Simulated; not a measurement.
**NaFeO2: relaxation of cell and atoms with revPBE+D3(BJ)**

Crystal: NaFeO2.

```
CELL_PARAMETERS angstrom
1.50900 0.87122 5.33705
-1.50900 0.87122 5.33705
0.00000 -1.74245 5.33705
ATOMIC_POSITIONS crystal
Fe 0.50000 0.50000 0.50000
Na 0.00000 0.00000 0.00000
O 0.23486 0.23486 0.23486
O 0.76514 0.76514 0.76514
```

The cell is a database's computed one.

```json
{
  "Program": "unnamed code",
  "Task": "relaxation of cell and atoms",
  "Functional": "revPBE",
  "Dispersion": "D3(BJ)",
  "Potentials or basis": "built-in PAW",
  "Cutoff": "420 eV (not typed: the program's choice for these potentials)",
  "k mesh": "10 × 10 × 10",
  "Occupations": "fermi-dirac, width 0.05 eV",
  "Spin": "collinear spin, ferromagnetic start",
  "Starting moments": "[3.0, 0.0, 0.0, 0.0] μB"
}
```

| Quantity | Value |
| --- | --- |
| Relaxed volume | 10.73 Å³/atom |
| Relaxed cell | a = 5.663 Å, b = 5.663 Å, c = 5.663 Å, α = 31.08°, β = 31.08°, γ = 31.08° |
| Space group after relaxing (to 0.05 Å) | R-3m (No. 166) |
| Energy gained by relaxing | 2.4 meV/atom |
| Ionic steps | 7 |
| Pressure after relaxing | 0.0 GPa |
| Band gap on the k mesh | none (metal or under the smearing width) |
| Net moment | 4.94 μB per cell |
| Absolute moment | 4.95 μB per cell |
| Site moments | Fe +3.82; Na +0.01; O +0.37 μB |

The path:
```tsv
step	energy change (eV)	largest force (eV/Å)	volume (Å³)
1	0.0000	0.2419	42.10
2	-0.0061	0.0746	42.51
3	-0.0065	0.0036	42.88
4	-0.0065	0.0010	42.89
5	-0.0094	0.0015	42.89
6	-0.0093	0.0001	42.93
7	-0.0094	0.0001	42.93
```

Final structure:
```
Fe Na O
1.0
     1.51700    0.87584    5.38489
    -1.51700    0.87584    5.38489
     0.00000   -1.75169    5.38489
Fe Na O
1 1 2
Direct
  0.50000 0.50000 0.50000
  0.00000 0.00000 0.00000
  0.23525 0.23525 0.23525
  0.76475 0.76475 0.76475
```

Levels at points of the mesh, in eV from the Fermi level:
Spin up:
```tsv
k point	band 18	band 19	band 20	band 21	band 22	band 23	band 24
(0.00, 0.00, 0.00)	-1.99	-1.99	-0.05	-0.05	3.08	6.87	9.09
(0.00, 0.00, -0.50)	-3.11	-2.98	-0.68	-0.15	8.37	8.45	9.49
(0.00, -0.50, -0.50)	-3.07	-3.01	-0.47	-0.14	6.92	8.79	9.48
(-0.50, -0.50, -0.50)	-2.06	-2.06	0.00	0.00	5.02	5.41	9.01
```
Spin down:
| k point | band 14 | band 15 | band 16 | band 17 | band 18 | band 19 |
| --- | --- | --- | --- | --- | --- | --- |
| (0.00, 0.00, 0.00) | -1.57 | -1.34 | -1.34 | 0.22 | 0.22 | 0.82 |
| (0.00, 0.00, -0.50) | -3.42 | -2.69 | -2.47 | 0.09 | 0.84 | 1.01 |
| (0.00, -0.50, -0.50) | -3.17 | -2.48 | -2.40 | -0.03 | 0.84 | 1.00 |
| (-0.50, -0.50, -0.50) | -2.80 | -1.41 | -1.41 | 0.22 | 0.22 | 0.86 |

Wall time 57 s on 2 threads of Arm Neoverse V1, with other jobs on the host, peak memory 0.49 GiB.

Caveat: the plane-wave basis is chosen anew once the cell has moved, so the energies of steps on either side of that aren't comparable; the pressure holds a Pulay correction of +0.5 GPa for the finite cutoff; a cell with one magnetic atom can't hold antiferromagnetic order, which such compounds often take; semilocal functionals often make such compounds metallic where correlation or magnetic order opens a gap, which also shifts bond lengths; pairwise dispersion overbinds metals, which lowers pressure and volume; the PAW data sets come from PBE, with cores solved anew for the run's functional, which leaves a small shift of forces and pressure. With open d or f shells a metallic result of revPBE can be an artefact of self-interaction; +U or a hybrid may open a gap.
